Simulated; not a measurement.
# MgTe (Fm-3m)

The calculation used DFT r2SCAN, scalar-relativistic, plane waves, PAW.

Cutoff 500 eV; k points 8×8×8 on the computed 2-atom cell (Γ-centred); Gaussian smearing, width 0.02 eV; no spin polarisation.

The structure is relaxed at this level of theory with its symmetry kept. This rock-salt form isn't the usual stable structure of the compound.

```
Mg Te
1.0
     0.00000    2.97540    2.97540
     2.97540    0.00000    2.97540
     2.97540    2.97540    0.00000
Mg Te
1 1
Direct
  0.00000 0.00000 0.00000
  0.50000 0.50000 0.50000
```

Task: Formation energy from the elements' standard states (uncorrected)?

Result: -0.990 eV/atom.

Task: Generalised Kohn–Sham band gap?

Result: 1.00 eV, indirect from (-0.057, 0.000, 0.057) to X.

Task: Löwdin character of the top 1 eV of the valence band?

Result: Te 5p 97 %.

Task: Löwdin character of the lowest 1 eV of the conduction band?

Result: Mg 3s 76 %, Te 5p 10 %, unprojected 10 %.

Task: Electron masses at the edge by Cartesian direction of the standard setting (m_e; degenerate bands sorted by energy; no spin-orbit coupling)?

Result: x: 0.45; y: 0.19; z: 0.19.

Task: Hole masses at the edge by Cartesian direction of the standard setting (m_e; degenerate bands sorted by energy; no spin-orbit coupling)?

Result: x: 0.39; y: 0.65; z: 0.39.

Task: Bulk modulus?

Result: 50 GPa.

Task: Its pressure derivative?

Result: 4.2.

Task: Bader charges (e)?

Result: Mg (1 in the cell) 1.65, Te (1 in the cell) -1.65.

Spin-orbit coupling is left out, which matters for the bands of heavy elements.

Cost: 8 runs of about 1.2 core-minutes in all, on Arm Neoverse V1 (shared hosts).